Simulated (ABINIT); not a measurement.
The system is HfS2.

```
CELL_PARAMETERS angstrom
3.63966 0.00000 0.00000
-1.81983 3.15204 0.00000
0.00000 0.00000 6.05556
ATOMIC_POSITIONS crystal
Hf 0.00000 0.00000 0.00000
S 0.33333 0.66667 0.23605
S 0.66667 0.33333 0.76395
```

The cell is a database's computed one.

Program: ABINIT 10.8.3 (patched build). Alike in all runs: task single point; potentials or basis JTH PAW PBE v2.0; no spin polarisation; cell as given; k mesh 8 × 8 × 5; cutoff (eV) 653; smearing fermi-dirac 0.05 eV.

Q: Order these runs on this cell by their pressure, lowest first.
A. level LDA
B. level PBE
C. level RPBE
D. level PBEsol
E. level BLYP

A: A (-4.1 GPa), D (-1.7 GPa), B (1.5 GPa), C (3.7 GPa), E (5.3 GPa).

Caveats: the PAW data sets were made with another functional, which shifts forces and pressure a little (some runs); this functional lacks dispersion, which binds the layers, so the pressure and a relaxed spacing across them are unreliable (some runs).

Wall times with 3 atoms in the input: LDA single point, 55 s; PBE single point, 55 s; BLYP single point, 56 s; RPBE single point, 57 s; PBEsol single point, 64 s. They ran on one thread of Arm Neoverse V2. Each time covers all that its run computed. The hosts were shared, so the times are rough.
